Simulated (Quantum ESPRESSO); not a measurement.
# NbTe2 (P-3m1) in Quantum ESPRESSO: reference runs

Aim: a first look at NbTe2 with PBE, on the cell as given and on a disturbed one.

Everything below comes from runs of Quantum ESPRESSO 7.5. Logs are shortened: lines on timing, memory, paths and dates and some standing lists are left out, and cuts for length are marked.

## Step 1: Starting point

Symmetry: P-3m1, No. 164, trigonal system. Conventional cell: a = 3.720 Å, b = 3.720 Å, c = 7.148 Å, α = 90.00°, β = 90.00°, γ = 120.00°. Around Te (site symmetry 3m) lie 3 Nb at 2.81 Å. Around Nb (site symmetry -3m) lie 6 Te at 2.81 Å.

Measurements of this composition are mostly on another form, of space group No. 12.

## Step 2: Single point, PBE

File pw.in:

```
&CONTROL
  calculation = 'scf'
  prefix = 'pwscf'
  outdir = './tmp'
  pseudo_dir = './pseudo'
  tprnfor = .true.
  tstress = .true.
  disk_io = 'low'
/
&SYSTEM
  ibrav = 0
  nat = 3
  ntyp = 2
  ecutwfc = 55
  ecutrho = 440
  nbnd = 19
  occupations = 'smearing'
  smearing = 'fd'
  degauss = 0.00367493
/
&ELECTRONS
  conv_thr = 6d-10
  electron_maxstep = 120
  mixing_beta = 0.5
/
ATOMIC_SPECIES
Te   127.6000 Te_pbe_v1.uspp.F.UPF
Nb    92.9064 Nb.pbe-spn-kjpaw_psl.0.3.0.UPF
CELL_PARAMETERS angstrom
   3.7204640793    0.0000000000    0.0000000000
  -1.8602320396    3.2220164065    0.0000000000
   0.0000000000    0.0000000000    7.1482664684
ATOMIC_POSITIONS crystal
Te     0.3333333333    0.6666666667    0.2543677700
Te     0.6666666667    0.3333333333    0.7456322300
Nb     0.0000000000    0.0000000000    0.0000000000
K_POINTS automatic
8 8 4 0 0 0
```

File pp_density.in:

```
&INPUTPP
  prefix = 'pwscf'
  outdir = './tmp'
  filplot = 'density.dat'
  plot_num = 0
/
&PLOT
  nfile = 1
  filepp(1) = 'density.dat'
  iflag = 3
  output_format = 6
  fileout = 'density.cube'
/
```

File pp_potential.in:

```
&INPUTPP
  prefix = 'pwscf'
  outdir = './tmp'
  filplot = 'potential.dat'
  plot_num = 11
/
&PLOT
  nfile = 1
  filepp(1) = 'potential.dat'
  iflag = 3
  output_format = 6
  fileout = 'potential.cube'
/
```

Potentials or basis: SSSP 1.3 efficiency PBE.

Started as:

```sh
$ OMP_NUM_THREADS=1 pw.x -in pw.in > pw.out
$ OMP_NUM_THREADS=1 pp.x -in pp_density.in > pp_density.out
$ OMP_NUM_THREADS=1 pp.x -in pp_potential.in > pp_potential.out
```

pw.out:

```text
This program is part of the open-source Quantum ESPRESSO suite
     for quantum simulation of materials; please cite
         "P. Giannozzi et al., J. Phys.:Condens. Matter 21 395502 (2009);
         "P. Giannozzi et al., J. Phys.:Condens. Matter 29 465901 (2017);
         "P. Giannozzi et al., J. Chem. Phys. 152 154105 (2020);
     in publications or presentations arising from this work. More details at

     file Nb.pbe-spn-kjpaw_psl.0.3.0.UPF: wavefunction(s)  4S 4P renormalized
     Message from routine setup:
     using ibrav=0 with symmetry is DISCOURAGED, use correct ibrav instead

     G-vector sticks info
     --------------------
     sticks:   dense  smooth     PW     G-vecs:    dense   smooth      PW
     Sum        1507     745    211                90229    31875    5021

     Using Slab Decomposition

     bravais-lattice index     =            0
     lattice parameter (alat)  =       7.0307  a.u.
     unit-cell volume          =     578.2587 (a.u.)^3
     number of atoms/cell      =            3
     number of atomic types    =            2
     number of electrons       =        25.00
     number of Kohn-Sham states=           19
     kinetic-energy cutoff     =      55.0000  Ry
     charge density cutoff     =     440.0000  Ry
     scf convergence threshold =      6.0E-10
     mixing beta               =       0.5000
     number of iterations used =            8  plain     mixing
     Exchange-correlation= SLA  PW   PBX  PBC
                           (   1   4   3   4   0   0   0)

     celldm(1)=   7.030658  celldm(2)=   0.000000  celldm(3)=   0.000000
     celldm(4)=   0.000000  celldm(5)=   0.000000  celldm(6)=   0.000000

     crystal axes: (cart. coord. in units of alat)
               a(1) = (   1.000000   0.000000   0.000000 )
               a(2) = (  -0.500000   0.866025   0.000000 )
               a(3) = (   0.000000   0.000000   1.921337 )

     reciprocal axes: (cart. coord. in units 2 pi/alat)
               b(1) = (  1.000000  0.577350 -0.000000 )
               b(2) = (  0.000000  1.154701  0.000000 )
               b(3) = (  0.000000 -0.000000  0.520471 )

     PseudoPot. # 1 for Te read from file:
     Te_pbe_v1.uspp.F.UPF
     Pseudo is Ultrasoft + core correction, Zval =  6.0
     Generated by new atomic code, or converted to UPF format
     Using radial grid of  891 points,  5 beta functions with:
                l(1) =   0
                l(2) =   0
                l(3) =   1
                l(4) =   1
                l(5) =   2
     Q(r) pseudized with  6 coefficients,  rinner =    1.800   1.800   1.800
                                                       1.800   1.800

     PseudoPot. # 2 for Nb read from file:
     Nb.pbe-spn-kjpaw_psl.0.3.0.UPF
     Pseudo is Projector augmented-wave + core cor, Zval = 13.0
     Generated using "atomic" code by A. Dal Corso  v.5.0.99 svn rev. 10869
     Shape of augmentation charge: PSQ
     Using radial grid of 1227 points,  6 beta functions with:
                l(1) =   0
                l(2) =   0
                l(3) =   1
                l(4) =   1
                l(5) =   2
                l(6) =   2
     Q(r) pseudized with 0 coefficients

     atomic species   valence    mass     pseudopotential
     Te                6.00   127.60000     Te( 1.00)
     Nb               13.00    92.90640     Nb( 1.00)

     12 Sym. Ops., with inversion, found

   Cartesian axes

     site n.     atom                  positions (alat units)
         1        Te     tau(   1) = (  -0.0000000   0.5773503   0.4887263  )
         2        Te     tau(   2) = (   0.5000000   0.2886751   1.4326110  )
         3        Nb     tau(   3) = (   0.0000000   0.0000000   0.0000000  )

     number of k points=    35  Fermi-Dirac smearing, width (Ry)=  0.0037
                       cart. coord. in units 2pi/alat
        k(    1) = (   0.0000000   0.0000000   0.0000000), wk =   0.0078125
        k(    2) = (   0.0000000   0.0000000   0.1301177), wk =   0.0156250
        k(    3) = (   0.0000000   0.0000000  -0.2602354), wk =   0.0078125
        k(    4) = (   0.0000000   0.1443376   0.0000000), wk =   0.0468750
        k(    5) = (   0.0000000   0.1443376   0.1301177), wk =   0.0468750
        k(    6) = (   0.0000000   0.1443376  -0.2602354), wk =   0.0468750
[... 27 lines left out ...]
        k(   34) = (  -0.1250000   0.3608439  -0.1301177), wk =   0.0937500
        k(   35) = (  -0.1250000   0.5051815  -0.1301177), wk =   0.0937500

     Dense  grid:    90229 G-vectors     FFT dimensions: (  48,  48,  96)

     Smooth grid:    31875 G-vectors     FFT dimensions: (  36,  36,  64)

     Initial potential from superposition of free atoms

     starting charge      24.9974, renormalised to      25.0000
     Starting wfcs are   18 randomized atomic wfcs +    1 random wfcs

     Self-consistent Calculation

     iteration #  1     ecut=    55.00 Ry     beta= 0.50
     Davidson diagonalization with overlap
     ethr =  1.00E-02,  avg # of iterations =  4.9

     total energy              =    -387.25982659 Ry
     estimated scf accuracy    <       0.25198034 Ry

     iteration #  2     ecut=    55.00 Ry     beta= 0.50
     Davidson diagonalization with overlap
     ethr =  1.01E-03,  avg # of iterations =  2.4

     total energy              =    -387.17179212 Ry
     estimated scf accuracy    <       1.32537825 Ry

     iteration #  3     ecut=    55.00 Ry     beta= 0.50
     Davidson diagonalization with overlap
     ethr =  1.01E-03,  avg # of iterations =  2.0
[... 50 lines left out ...]
     total energy              =    -387.35824875 Ry
     estimated scf accuracy    <          3.9E-09 Ry

     iteration # 11     ecut=    55.00 Ry     beta= 0.50
     Davidson diagonalization with overlap
     ethr =  1.55E-11,  avg # of iterations =  3.7

     total energy              =    -387.35824875 Ry
     estimated scf accuracy    <          3.3E-09 Ry

     iteration # 12     ecut=    55.00 Ry     beta= 0.50
     Davidson diagonalization with overlap
     ethr =  1.33E-11,  avg # of iterations =  2.0

     End of self-consistent calculation

          k = 0.0000 0.0000 0.0000 (  3961 PWs)   bands (ev):

   -46.9054 -22.9550 -22.9550 -22.9270  -3.9487  -2.8267   3.1823   6.3772
     6.3772   7.8803   8.1310   8.5809   8.5809   9.5025   9.5025  12.0277
    12.0277  13.7515  13.7974

          k = 0.0000 0.0000 0.1301 (  3998 PWs)   bands (ev):

   -46.9055 -22.9550 -22.9550 -22.9270  -3.8496  -2.9880   3.5942   6.3872
     6.3872   6.6495   8.5772   8.5772   8.8131   9.4308   9.4308  12.1668
    12.1668  13.8137  14.5859

          k = 0.0000 0.0000-0.2602 (  3992 PWs)   bands (ev):

   -46.9055 -22.9551 -22.9551 -22.9270  -3.6990  -3.1976   4.2575   5.6476
     6.3974   6.3974   8.5736   8.5736   9.0268   9.3634   9.3634  12.3069
    12.3069  13.9500  15.4500
[... 43 lines left out ...]
          k = 0.0000 0.4330 0.1301 (  3971 PWs)   bands (ev):

   -46.8986 -23.0548 -22.9783 -22.9047  -2.6474  -2.2068   3.7658   4.2868
     5.3340   6.1964   7.0174   7.6190   7.7949   9.9302  10.4059  11.2863
    11.8788  12.9281  13.4976

          k = 0.0000 0.4330-0.2602 (  3978 PWs)   bands (ev):

   -46.8986 -23.0548 -22.9783 -22.9047  -2.5654  -2.3042   3.8222   4.2593
     5.5251   6.1722   6.6420   7.7560   7.8491   9.9691  10.1774  11.7133
    11.7386  13.2082  13.2759

          k = 0.0000-0.5774 0.0000 (  3970 PWs)   bands (ev):

   -46.8975 -23.0717 -22.9823 -22.9009  -2.3089  -2.1008   3.1994   4.5429
     5.3939   6.0117   6.1470   7.6799   7.8139   9.9431  10.3743  11.3900
    12.2679  13.3687  14.4155

          k = 0.0000-0.5774 0.1301 (  3994 PWs)   bands (ev):

   -46.8975 -23.0717 -22.9823 -22.9009  -2.3653  -2.0325   3.2083   4.2889
     5.3605   6.0952   6.4760   7.7176   7.8105   9.9427  10.4166  11.6413
    11.9826  13.0820  13.5370

          k = 0.0000-0.5774-0.2602 (  4004 PWs)   bands (ev):

   -46.8975 -23.0717 -22.9823 -22.9009  -2.4046  -1.9812   3.2113   4.1199
     5.3062   6.0487   7.0539   7.4564   7.9429   9.9422  10.4420  11.7220
    12.1846  12.7288  12.9807

          k = 0.1250 0.2165 0.0000 (  3987 PWs)   bands (ev):

   -46.9023 -22.9997 -22.9679 -22.9166  -3.4156  -2.5825   3.8642   5.3390
     6.1436   6.6713   7.0289   7.9416   8.3340   9.6468   9.6857  11.3247
    11.9127  15.0172  15.9383

          k = 0.1250 0.2165 0.1301 (  3987 PWs)   bands (ev):

   -46.9023 -22.9997 -22.9679 -22.9167  -3.3269  -2.7077   4.1556   5.2571
     6.0665   6.7078   6.8991   7.5496   8.6265   9.5608   9.9794  11.3091
    11.5764  15.0814  15.8168

          k = 0.1250 0.2165-0.2602 (  3996 PWs)   bands (ev):
[... 83 lines left out ...]
          k = 0.0000 0.2887-0.1301 (  3970 PWs)   bands (ev):

   -46.9015 -23.0138 -22.9687 -22.9140  -3.1536  -2.6515   4.3919   4.9910
     5.7374   6.4653   6.8374   7.6601   8.2464   9.5064   9.9240  11.6067
    12.0341  14.7427  15.0061

          k = 0.0000 0.4330-0.1301 (  3971 PWs)   bands (ev):

   -46.8986 -23.0548 -22.9783 -22.9047  -2.4976  -2.3850   3.9167   4.5274
     5.4378   6.0174   6.2301   7.7137   7.9373   9.8931   9.9253  12.0231
    12.6056  13.1882  14.1210

          k =-0.1250 0.3608-0.1301 (  3977 PWs)   bands (ev):

   -46.8995 -23.0367 -22.9818 -22.9074  -2.7332  -2.4468   4.4720   4.7413
     5.2184   6.0015   6.6370   6.8184   8.7848   9.3218  10.1761  11.1503
    12.3021  14.3564  15.0948

          k =-0.1250 0.5052-0.1301 (  3982 PWs)   bands (ev):

   -46.8975 -23.0624 -22.9917 -22.9009  -2.2810  -2.1488   3.5709   4.4156
     5.5201   5.7671   6.3124   6.5288   8.7101   9.7098  10.2849  11.2473
    12.3360  13.3371  14.3949

     the Fermi energy is     8.6023 ev

!    total energy              =    -387.35824875 Ry
     estimated scf accuracy    <          3.0E-10 Ry
     smearing contrib. (-TS)   =      -0.00155004 Ry
     internal energy E=F+TS    =    -387.35669871 Ry

     The total energy is F=E-TS. E is the sum of the following terms:
     one-electron contribution =     -73.14134241 Ry
     hartree contribution      =      46.59014502 Ry
     xc contribution           =     -57.78457615 Ry
     ewald contribution        =     -94.53570600 Ry
     one-center paw contrib.   =    -208.48521917 Ry

     convergence has been achieved in  12 iterations

     Forces acting on atoms (cartesian axes, Ry/au):

     atom    1 type  1   force =     0.00000000    0.00000000    0.00538207
     atom    2 type  1   force =    -0.00000000   -0.00000000   -0.00538207
     atom    3 type  2   force =     0.00000000    0.00000000    0.00000000

     Total force =     0.007611     Total SCF correction =     0.000022

     Computing stress (Cartesian axis) and pressure

          total   stress  (Ry/bohr**3)                   (kbar)     P=       -0.52
  -0.00002890   0.00000000   0.00000000           -4.25        0.00        0.00
   0.00000000  -0.00002890   0.00000000            0.00       -4.25        0.00
  -0.00000000  -0.00000000   0.00004713           -0.00       -0.00        6.93

=------------------------------------------------------------------------------=
   JOB DONE.
=------------------------------------------------------------------------------=
```

Run time: 60 s. Hardware: 1 thread of Arm Neoverse V2, shared host; peak memory 0.39 GiB.

What came out:

- Free energy: -5270.2775 eV
- Pressure: -0.1 GPa
- Largest force: 0.138 eV/Å
- Band gap on the k mesh: none (metal or under the smearing width)

Forces in eV/Å, atoms in the order of the input:
```
Te   0.000  0.000  0.138
Te   0.000  0.000 -0.138
Nb   0.000  0.000  0.000
```

Levels at points of the mesh, in eV from the Fermi level:
| k point | band 10 | band 11 | band 12 | band 13 | band 14 | band 15 | band 16 | band 17 |
| --- | --- | --- | --- | --- | --- | --- | --- | --- |
| (0.00, 0.00, 0.00) | -0.72 | -0.47 | -0.02 | -0.02 | 0.90 | 0.90 | 3.43 | 3.43 |
| (0.00, 0.00, -0.50) | -2.20 | -0.03 | -0.03 | 0.42 | 0.76 | 0.76 | 3.70 | 3.70 |
| (0.00, -0.50, 0.00) | -2.59 | -2.46 | -0.92 | -0.79 | 1.34 | 1.77 | 2.79 | 3.67 |
| (0.00, -0.50, -0.50) | -2.55 | -1.55 | -1.15 | -0.66 | 1.34 | 1.84 | 3.12 | 3.58 |

Caveat: this functional lacks dispersion, which binds the layers, so the pressure and a relaxed spacing across them are unreliable. Spin-orbit coupling is left out, which matters for the levels of Te.

## Step 3: Single point, PBE (atoms moved at random, drawn with an rms of 0.05 Å)

pw.in: that of step 2 with these lines changed.

```diff
@@ -7,3 +7,3 @@
   tstress = .true.
-  disk_io = 'low'
+  disk_io = 'nowf'
 /
@@ -33,5 +33,5 @@
 ATOMIC_POSITIONS crystal
-Te     0.3333333333    0.6666666667    0.2543677700
-Te     0.6666666667    0.3333333333    0.7456322300
-Nb     0.0000000000    0.0000000000    0.0000000000
+Te     0.3342870000    0.6766620000    0.2511570000
+Te     0.6759410000    0.3433960000    0.7412000000
+Nb     0.0065970000    0.0032740000   -0.0000560000
 K_POINTS automatic
```

Potentials or basis: SSSP 1.3 efficiency PBE.

Started as:

```sh
$ OMP_NUM_THREADS=1 pw.x -in pw.in > pw.out
```

pw.out:

```text
This program is part of the open-source Quantum ESPRESSO suite
     for quantum simulation of materials; please cite
         "P. Giannozzi et al., J. Phys.:Condens. Matter 21 395502 (2009);
         "P. Giannozzi et al., J. Phys.:Condens. Matter 29 465901 (2017);
         "P. Giannozzi et al., J. Chem. Phys. 152 154105 (2020);
     in publications or presentations arising from this work. More details at

     file Nb.pbe-spn-kjpaw_psl.0.3.0.UPF: wavefunction(s)  4S 4P renormalized

     G-vector sticks info
     --------------------
     sticks:   dense  smooth     PW     G-vecs:    dense   smooth      PW
     Sum        1507     745    211                90229    31875    5021

     Using Slab Decomposition

     bravais-lattice index     =            0
     lattice parameter (alat)  =       7.0307  a.u.
     unit-cell volume          =     578.2587 (a.u.)^3
     number of atoms/cell      =            3
[... 117 lines left out ...]
     ethr =  3.91E-06,  avg # of iterations =  2.1
[... 39 lines left out ...]
     iteration # 12     ecut=    55.00 Ry     beta= 0.50
     Davidson diagonalization with overlap
     ethr =  7.38E-12,  avg # of iterations =  3.0

     End of self-consistent calculation

     Number of k-points >= 100: set verbosity='high' to print the bands.

     the Fermi energy is     8.6038 ev

!    total energy              =    -387.35759724 Ry
     estimated scf accuracy    <          4.4E-10 Ry
     smearing contrib. (-TS)   =      -0.00154814 Ry
     internal energy E=F+TS    =    -387.35604910 Ry

     The total energy is F=E-TS. E is the sum of the following terms:
     one-electron contribution =     -72.85778691 Ry
     hartree contribution      =      46.44907496 Ry
     xc contribution           =     -57.78077111 Ry
     ewald contribution        =     -94.68143561 Ry
     one-center paw contrib.   =    -208.48513044 Ry

     convergence has been achieved in  12 iterations

     Forces acting on atoms (cartesian axes, Ry/au):

     atom    1 type  1   force =     0.00599349   -0.00310785    0.01240362
     atom    2 type  1   force =    -0.00084122   -0.00253807    0.00456433
     atom    3 type  2   force =    -0.00515227    0.00564593   -0.01696795

     Total force =     0.023953     Total SCF correction =     0.000025

     Computing stress (Cartesian axis) and pressure

          total   stress  (Ry/bohr**3)                   (kbar)     P=       -1.89
  -0.00003205  -0.00001580   0.00003845           -4.72       -2.32        5.66
  -0.00001580  -0.00003628  -0.00000286           -2.32       -5.34       -0.42
   0.00003845  -0.00000286   0.00002985            5.66       -0.42        4.39

=------------------------------------------------------------------------------=
   JOB DONE.
=------------------------------------------------------------------------------=
```

Wall time 2.8 min (1 thread of Arm Neoverse V2, shared host); peak memory 0.49 GiB.

What came out:

* Free energy: -5270.2686 eV
* Pressure: -0.2 GPa
* Largest force: 0.478 eV/Å
* Band gap on the k mesh: none (metal or under the smearing width)

Forces in eV/Å, atoms in the order of the input:
```
Te   0.154 -0.080  0.319
Te  -0.022 -0.065  0.117
Nb  -0.132  0.145 -0.436
```

Stress tensor (GPa, compression positive):
```
-0.47 -0.23  0.57
-0.23 -0.53 -0.04
 0.57 -0.04  0.44
```
